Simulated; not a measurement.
VPO₅ — ⁵¹V NMR of the central transition

Cell: a computed structure from the Materials Project (it need not be an observed phase), atoms as given.

```cif
data_VPO5
_symmetry_space_group_name_H-M 'P4/n:1'
_symmetry_Int_Tables_number 85
_cell_length_a 6.1845
_cell_length_b 6.1845
_cell_length_c 4.2173
_cell_angle_alpha 90.000
_cell_angle_beta 90.000
_cell_angle_gamma 90.000
loop_
_atom_site_label
_atom_site_type_symbol
_atom_site_symmetry_multiplicity
_atom_site_Wyckoff_symbol
_atom_site_fract_x
_atom_site_fract_y
_atom_site_fract_z
V V 2 c 0.5000 0.0000 0.3774
P P 2 b 0.5000 0.5000 0.5000
O5 O 2 c 0.0000 0.5000 0.2453
O6 O 8 g 0.7009 0.5121 0.7120
```

One atom of each set is listed.

All values are calculated (DFT, r2SCAN, plane waves and PAW, scalar-relativistic, 500 eV cutoff, Γ-centred 4×4×5 k-points, Fermi–Dirac smearing 0.02 eV), not measured.

⁵¹V has I = 7/2 and Q = -52.00 mb (Pyykkö 2018); at 16.4 T its Larmor frequency is ν₀ = 183.9 MHz. Only the quadrupole interaction is simulated: positions count from each site's isotropic chemical shift, and J coupling is left out, as are shift anisotropy and dipolar coupling, which fast spinning averages.

(1) What does the ⁵¹V spectrum (fast magic-angle spinning) show for each site?

## Answers

(1) 

| site | first shell | C_Q (MHz) | η | P_Q (MHz) | δ_QIS (ppm) | breadth (kHz) |
| --- | --- | --- | --- | --- | --- | --- |
| V | 5 O at 1.59–1.89 Å | -3.80 | 0.00 | 3.80 | -1.09 | 0.429 |

δ_QIS = −(ν_Q²/30ν₀²)[I(I+1) − 3/4](1 + η²/3) × 10⁶ ppm with ν_Q = 3|C_Q|/[2I(2I−1)]; it falls as 1/B₀² in ppm, and the breadth as 1/B₀ in kHz.

An axis of threefold or higher order runs through V, so V_zz lies along it and η is zero.

The largest force is 1.1 eV/Å, so the atoms aren't at the calculated equilibrium and relaxing them would move these values.

Hardware: 1 thread of Arm Neoverse V2 (aarch64; 8 cores open to the job, memory cap 2.5 GiB, no GPU), a shared host with a load of 0.2 a core. Wall time 34 s, CPU time 34 s, peak memory 0.8 GiB.
